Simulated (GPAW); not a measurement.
Ti2O:

```
Ti O
1.0
     2.91940    0.00000    0.00000
    -1.45970    2.52827    0.00000
     0.00000    0.00000    4.71300
Ti O
2 1
Direct
  0.33333 0.66667 0.72126
  0.66667 0.33333 0.27874
  0.00000 0.00000 0.00000
```

Base run:

* Program: GPAW 26.7.0
* Functional: RPBE
* Potentials or basis: the program's PAW data sets (release 1.2.1) made for this functional
* Cutoff: 800 eV
* Basis: pw
* k mesh: 10 × 10 × 6
* Occupations: fermi-dirac, width 0.05 eV
* Spin: no spin polarisation

Its results: pressure 17.3 GPa; largest force 0.939 eV/Å.

The run is repeated on the same cell with these changes: functional from RPBE to LDA. What comes out?

Pressure -1.0 GPa; largest force 1.389 eV/Å.

LDA binds more tightly than RPBE, so the same cell stands under less pressure.

Caveats: forces of over 1 eV/Å show positions far from the minimum, so gaps and moduli don't describe the material at rest (some runs).

Wall-clock times with 3 atoms in the input: LDA band structure, 1.8 min; RPBE band structure, 1.8 min. They ran on one thread of Arm Neoverse V2. The times give a sense of scale, and aren't a controlled comparison. The hosts were shared with other jobs.
